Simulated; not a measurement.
Runs of the program on SrNbO3. The structure is cubic, space group Pm-3m (No. 221). The conventional cell has a = 4.070 Å, b = 4.070 Å, c = 4.070 Å, α = 90.00°, β = 90.00°, γ = 90.00°. Nb (site symmetry m-3m) has 6 O at 2.03 Å as nearest neighbours. Sr (site symmetry m-3m) is surrounded by 12 O at 2.88 Å. Around O (site symmetry 4/mmm) lie 2 Nb at 2.03 Å. The cell comes from a database or a generator and needn't be the stable form of this composition.

```tsv
task	level	U	cell	hubbard projectors	double counting	gap on the mesh (eV)	pressure (GPa)
projected density of states	PBEsol+U	Nb d U = 2 eV	as given	ortho-atomic (the default)	fll (the default)	none	-6.3
projected density of states	PBEsol+U	Nb d U = 3 eV	as given	ortho-atomic (the default)	fll (the default)	none	(a)
projected density of states	PBEsol+U	Nb d U = 8 eV	as given	ortho-atomic (the default)	fll (the default)	none	-4.4
relaxation of cell and atoms	PBEsol	-	relaxed	-	-	none	0.0
projected density of states	PBEsol	-	as given	-	-	none	-6.8
```

Alike in all rows: potentials or basis built-in PAW; no spin polarisation; k mesh 7 × 7 × 7; cutoff (eV) 420; smearing fermi-dirac 0.05 eV.

Task: Fill in the values left out.

Result: (a) -6.0.

Caveats: an odd number of electrons without spin polarisation forces a metal; a magnetic or distorted state may lie lower; the PAW data sets come from PBE, with cores solved anew for the run's functional, which leaves a small shift of forces and pressure; U without spin polarisation on a metal has little footing (some runs); the plane-wave basis is chosen anew once the cell has moved, so the energies of steps on either side of that aren't comparable (some runs).

A k mesh can miss the band edges, and the runs leave out spin-orbit coupling on Nb, Sr.

A gap of «none» marks a metal or a gap under the smearing width.

Cost: 5 timed runs behind this (inputs of 5 atoms) took 7.7 to 18 s of wall time each (median 12 s), on 2 threads of Intel Xeon at 2.5 GHz (Skylake/Cascade Lake). Of these: PBEsol cell relaxation, 18 s. Launch command: `dft run input.yaml --threads 2 --pin off --max-ram 5632MiB --backend cpu --events-out ev --progress --plain --runs-dir out`. The hosts were shared, so the times are rough. The program was a development build.
